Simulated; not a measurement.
# BiAu: the effect of functional

Crystal: BiAu.

```
Bi Au
1.0
     2.22316   -2.20095    0.00000
     2.22316    2.20095    0.00000
    -0.16568    0.00000    5.70356
Bi Au
1 1
Direct
  0.00000 0.00000 0.50000
  0.00000 0.00000 0.00000
```

The cell comes from a database or a generator and needn't be the stable form of this composition.

Alike in all runs:

- Program: an electronic-structure code
- Task: band structure
- Potentials or basis: all-electron LAPW, scalar-relativistic
- Cutoff: 255 eV (chosen from the basis error)
- Basis error allowed: 0.001 eV/atom
- k mesh: 9 × 9 × 5
- Occupations: fermi-dirac, width 0.05 eV
- Spin: no spin polarisation

| functional | pressure (GPa) |
| --- | --- |
| LDA | -5.6 |
| PBE | 0.1 |
| PBEsol | -3.6 |
| RPBE | 2.2 |
| revPBE | ? |
| BLYP | 4.7 |

What does the run with functional revPBE give?

Pressure 1.6 GPa.

Timing: 6 timed runs behind this (inputs of 2 atoms) took 71 to 73 s of wall time each (median 71 s), on one thread of Arm Neoverse V1. The hosts were shared, and the program was a development build.
